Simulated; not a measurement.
## Which element?

Cell vectors (Å):

```
3.8078 0.0000 0.0000
0.0000 3.8078 0.0000
0.0000 0.0000 4.9358
```

```csv
atom,a,b,c
Sn,0.5000,0.0000,0.2324
Sn,0.0000,0.5000,0.7676
X,0.0000,0.0000,0.0000
X,0.5000,0.5000,0.0000
```

Level of theory: r²SCAN, all-electron LAPW, scalar-relativistic. k mesh 8×8×6, fixed occupations.

Harmonic phonons of a crystal by Kohn-Sham DFT at the given cell, standard atomic masses, acoustic sum rule imposed; negative wavenumbers are unstable modes.

| point | q a (r.l.u.) | q b (r.l.u.) | q c (r.l.u.) | branch | phonon wavenumber (cm⁻¹) |
| --- | --- | --- | --- | --- | --- |
| Gamma | 0 | 0 | 0 | 4 | 114 |
| Gamma | 0 | 0 | 0 | 6 | 214.1 |
| Gamma | 0 | 0 | 0 | 7 | 262.8 |
| Gamma | 0 | 0 | 0 | 9 | 351.7 |
| Gamma | 0 | 0 | 0 | 10 | 388.6 |
| Gamma | 0 | 0 | 0 | 11 | 468.9 |

Question: All X atoms are one element. Which one was computed?

Answer: O; the crystal is SnO (P4/nmm).

Caveats: no dispersion correction, so the spacing and stiffness between layers or molecules are poor; zone-boundary modes aren't tested; no LO-TO term at the zone centre.

Cost: the r2SCAN phonon run behind this took 26 min of wall time on one thread of Arm Neoverse V1, with a peak memory of 1.3 GiB. Command: `dft run input.yaml --threads 1 --pin off --max-ram 3072MiB --backend cpu --events-out ev --progress --plain --runs-dir out`. The host was shared, and the program was a development build.
